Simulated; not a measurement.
Density of states of SrZrN$_{2}$ (R-3m, a = 3.383 Å, b = 3.383 Å, c = 17.786 Å, α = 90.00°, β = 90.00°, γ = 120.00°), in states per eV and primitive cell, averaged over bins of 0.3 eV. All numbers below come from DFT PBE, scalar-relativistic, plane waves, PAW.

Settings: cutoff 420 eV, Γ-centred mesh 12×12×12 on the computed 4-atom cell, Gaussian smearing of 0.01 eV; no spin polarisation.

The cell is relaxed at this level. The states (both spins) are summed by tetrahedra on a 18×18×18 mesh at the self-consistent density. Energies are bin centres; the table starts no lower than −8 eV and ends at 6 eV, or lower where the solved bands end.

The gap is 0.31 eV at this level, with the zero inside it.

```csv
E − E_F (eV),total,N 2p,Zr 4d,Sr 5s,Zr 5s
-4.40,0.26,0.14,0.07,0.01,0.02
-4.10,0.84,0.47,0.23,0.04,0.06
-3.80,1.86,1.08,0.48,0.09,0.11
-3.50,3.07,1.86,0.75,0.16,0.13
-3.20,2.27,1.50,0.46,0.07,0.08
-2.90,4.20,2.81,0.99,0.08,0.08
-2.60,5.89,3.98,1.56,0.03,0.06
-2.30,3.52,2.49,0.75,0.03,0.04
-2.00,3.48,2.55,0.57,0.04,0.06
-1.70,3.10,2.33,0.46,0.04,0.03
-1.40,3.32,2.67,0.27,0.06,0.02
-1.10,4.08,3.42,0.27,0.04,0.01
-0.80,3.12,2.69,0.16,0.04,0.01
-0.50,0.93,0.83,0.04,0.01,0.00
-0.20,0.07,0.07,0.00,0.00,0.00
0.10,0.01,0.00,0.00,0.00,0.00
0.40,0.15,0.02,0.07,0.01,0.00
0.70,0.31,0.05,0.15,0.02,0.01
1.00,0.48,0.08,0.23,0.03,0.01
1.30,0.66,0.12,0.33,0.04,0.02
1.60,0.91,0.16,0.47,0.04,0.02
1.90,1.30,0.22,0.72,0.04,0.03
2.20,1.43,0.22,0.86,0.05,0.03
2.50,1.51,0.22,0.96,0.05,0.02
2.80,1.52,0.19,0.92,0.07,0.02
3.10,1.51,0.23,0.74,0.09,0.02
3.40,1.99,0.34,0.96,0.11,0.01
3.70,2.68,0.46,1.35,0.11,0.02
4.00,3.17,0.53,1.68,0.11,0.02
4.30,3.80,0.55,2.43,0.12,0.02
4.60,4.33,0.43,2.83,0.15,0.02
4.90,1.61,0.16,0.38,0.15,0.01
5.20,1.30,0.12,0.27,0.12,0.01
5.50,1.34,0.11,0.29,0.09,0.01
5.80,2.36,0.20,0.58,0.16,0.04
```

The columns after the total are the main Löwdin projections on the occupied valence shells of the potentials; 4 others are left out. The rest of the total lies in those, in shells that are empty in the free atom, which aren't projected, and between the atoms.

Whether SrZrN2 exists in this form wasn't checked.

Cost: 1 run of about 0.72 core-minutes, on Intel Xeon 6975P-C (Granite Rapids) (shared hosts).